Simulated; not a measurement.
**ZrIr: frozen-core PAW against all-electron methods**

```yaml
crystal:
  lattice:
    - [3.31800, 0.00000, 0.00000]
    - [0.00000, 3.31800, 0.00000]
    - [0.00000, 0.00000, 3.31800]
  atoms:
    - { symbol: Zr, position: [0.50000, 0.50000, 0.50000] }
    - { symbol: Ir, position: [0.00000, 0.00000, 0.00000] }
```

Atoms are numbered in the order listed.

The conventional cell has a = 3.318 Å, b = 3.318 Å, c = 3.318 Å, α = 90.00°, β = 90.00°, γ = 90.00°. Zr (atom 1) has 8 Ir at 2.87 Å as nearest neighbours. Ir (atom 2) has 8 Zr at 2.87 Å as nearest neighbours.

The cell is COD entry 1523583, as deposited and not checked against the literature; nothing was relaxed.

Spin polarisation is left out, and whether a magnetic state lies lower isn't shown here.

No spin–orbit coupling, which matters for the heavy atoms here.

All numbers are computed: DFT, PBEsol, PAW with the program's default frozen-core files, scalar-relativistic; DFT, PBEsol, all-electron LAPW, scalar-relativistic.

For PAW: a Γ-centred 10×10×10 k mesh, Fermi–Dirac smearing of 0.05 eV, cutoff 420 eV, no spin polarisation; the PAW files were made with PBE, and the program remakes their frozen cores for this functional. LAPW targets a basis error of 0.25 meV/atom. The runs share mesh, smearing and spin set-up. Plane-wave (PAW) pressures include the program's estimate of the Pulay term.

Stress and pressure are positive in compression.

Levels count from the Fermi level.

PAW results:

| quantity | PAW |
| --- | --- |
| pressure (GPa) | -8.60 |
| highest filled level at Γ (eV) | -2.394 |
| lowest empty level at Γ (eV) | 1.277 |
| highest filled level at R (eV) | -0.643 |
| lowest empty level at R (eV) | 2.690 |
| highest filled level at M (eV) | -0.492 |
| lowest empty level at M (eV) | 0.598 |

(1) What does all-electron LAPW give for the same quantities?

Results:

(1) 
| quantity | LAPW |
| --- | --- |
| pressure (GPa) | -8.60 |
| highest filled level at Γ (eV) | -2.394 |
| lowest empty level at Γ (eV) | 1.277 |
| highest filled level at R (eV) | -0.644 |
| lowest empty level at R (eV) | 2.691 |
| highest filled level at M (eV) | -0.492 |
| lowest empty level at M (eV) | 0.598 |

Of two timed runs behind this (inputs of 2 atoms), the shorter took 5.8 s of wall time and the longer 42 s, on one thread of Arm Neoverse V1. Launch command: `dft run input.yaml --threads 1 --pin off --max-ram 2048MiB --backend cpu --events-out ev --progress --plain --runs-dir out`. The hosts were shared with other jobs. The program was a development build.
